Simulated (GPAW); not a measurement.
The system is Sc.

```xyz
2
Lattice="3.3090 0.0000 0.0000 -1.6545 2.8657 0.0000 0.0000 0.0000 5.2733" Properties=species:S:1:pos:R:3 pbc="T T T"
Sc    1.6545    0.9552    3.9550
Sc    0.0000    1.9105    1.3183
```

* Program: GPAW 26.7.0
* Task: relaxation of cell and atoms
* Functional: PBE
* Potentials or basis: GPAW PAW data sets (gpaw-data 1.2.1)
* Cutoff: 600 eV
* Basis: pw
* k mesh: 7 × 7 × 4
* Occupations: fermi-dirac, width 0.05 eV
* Spin: no spin polarisation

At the start: pressure -0.9 GPa; volume 25.00 Å³/atom.

How do energy, volume and symmetry change on relaxing?

Over 5 steps the energy falls by 5.3 meV/atom and the volume is 24.51 Å³/atom (-2.0 %); space group P6_3/mmc (No. 194, to 0.05 Å).

Step by step:
```tsv
step	energy change (eV)	largest force (eV/Å)	pressure (GPa)	volume (Å³)
1	0.0000	0.0000	-0.94	50.00
2	-0.0023	0.0000	-0.79	49.85
3	-0.0102	0.0000	0.41	48.73
4	-0.0103	0.0000	0.26	48.85
5	-0.0105	0.0000	0.08	49.01
```

Final structure:
```
Sc
1.0
     3.31169    0.00000    0.00000
    -1.65584    2.86800    0.00000
     0.00000    0.00000    5.16015
Sc
2
Cartesian
  1.6558 0.9560 3.8701
  0.0000 1.9120 1.2900
```

Caveat: the real-space grid changes only in steps as the cell moves.

Time and hardware: the PBE cell relaxation behind this (2 atoms in its input) took 86 s of wall time on one thread of Arm Neoverse V2. The host was shared with other jobs.
